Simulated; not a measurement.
## GaN: one atom moved over a plane

These are results of an electronic-structure code, DFT PBE, scalar-relativistic, plane waves, PAW, not measurements. Settings: plane waves to 420 eV, k-mesh 10×10×10 (Γ-centred), Gaussian smearing 0.05 eV. No spin polarisation. Energies are free energies at this smearing, counted from the undisturbed cell; pressure is positive in compression.

Reference structure (relaxed at this level; this zinc-blende form isn't the usual structure):

```
Ga N
1.0
     0.00000    2.27424    2.27424
     2.27424    0.00000    2.27424
     2.27424    2.27424    0.00000
Ga N
1 1
Direct
  0.00000 0.00000 0.00000
  0.75000 0.75000 0.75000
```

Atom 2 (N) is moved by p along (0.707, 0.707, 0.000) and q along (0.000, 0.000, 1.000) (Å), all else fixed. Points are written (p, q).

Energy above the undisturbed cell in eV/cell (a dash: not computed):

```csv
p \ q,-0.450,-0.225,0.000,0.225,0.450
-0.450,?,0.66,1.36,3.38,6.98
-0.225,0.95,?,0.30,?,2.27
0.000,1.02,0.28,0.00,0.28,1.02
0.225,0.95,?,0.30,?,2.27
0.450,?,0.66,1.36,3.38,6.98
```

(1) Fill in the withheld energies.

## Answers

(1) (-0.450, -0.450): 0.85; (-0.225, -0.225): 0.35; (-0.225, 0.225): 0.96; (0.225, -0.225): 0.35; (0.225, 0.225): 0.96; (0.450, -0.450): 0.85.

Cost: 13 of the runs behind this (PBE single point; inputs of 2 atoms) needed 0.84 to 5.5 s of wall time each (median 3.9 s), on 1 to 2 threads of Arm Neoverse V2 or Intel Xeon 6975P-C (Granite Rapids). The hosts were shared, so the times are rough. The program was a development build.
